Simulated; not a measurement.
Computed with DFT PBE+D3(BJ), scalar-relativistic, plane waves, PAW. All cells share a 420 eV cutoff and Γ-centred k meshes spaced at most about 0.3 Å⁻¹ (about 0.25 or finer for metals, 2π included). No spin polarisation.

Temperature and zero-point effects are left out.

Two relaxed structures of HgTe:

A.

```
CELL_PARAMETERS angstrom
0.00000 3.01984 3.01984
3.01984 0.00000 3.01984
3.01984 3.01984 0.00000
ATOMIC_POSITIONS crystal
Hg 0.00000 0.00000 0.00000
Te 0.50000 0.50000 0.50000
```

B.

```
CELL_PARAMETERS angstrom
0.00000 3.27294 3.27294
3.27294 0.00000 3.27294
3.27294 3.27294 0.00000
ATOMIC_POSITIONS crystal
Hg 0.00000 0.00000 0.00000
Te 0.75000 0.75000 0.75000
```

Question: Which form is favoured at zero pressure, and by what margin per atom?

Answer: B is lower, by 43 meV/atom. A has the rock salt type, space group Fm-3m (No. 225), 27.5 Å³/atom and no gap on its mesh; B has the zinc blende type, space group F-43m (No. 216), 35.1 Å³/atom and no gap. Counting Te atoms around Hg (those within 1.25 times the shortest such distance or 1.15 times the sum of covalent radii), A has Hg 6 and B has Hg 4. The lower one is the more open, so pressure narrows the difference. In A, Hg is surrounded by 6 Te at 3.02 Å; Te has 6 Hg at 3.02 Å. In B, around Hg lie 4 Te at 2.83 Å; Te is surrounded by 4 Hg at 2.83 Å. Origin: A, reached from a cell as deposited in COD; B, reached from a Materials Project cell.

Spin–orbit coupling, which can matter for Hg and Te, is left out.

The preference for zinc blende by 43 meV/atom matches the known ambient-pressure structure of HgTe. Hg and Te differ little in electronegativity, so directional, largely covalent bonding through four tetrahedral contacts probably outweighs the electrostatic gain from sixfold coordination. The bond lengths fit this picture: each Hg–Te contact stretches from 2.83 to 3.02 Å in rock salt, as the bonding is shared among more neighbours. Rock salt is nevertheless the denser form, because its more efficient packing more than offsets the longer bonds.

The missing gap in zinc blende is no sign of ordinary metallic bonding. HgTe is a known semimetal in which the Hg 6s-derived level, lowered by relativistic contraction, falls below the Te p-derived states, and the cubic symmetry keeps the latter degenerate where filled and empty bands meet. The energy ordering does not establish a direct transition to rock salt under compression, since HgTe is known to pass through a cinnabar-type phase that is not among the structures compared.
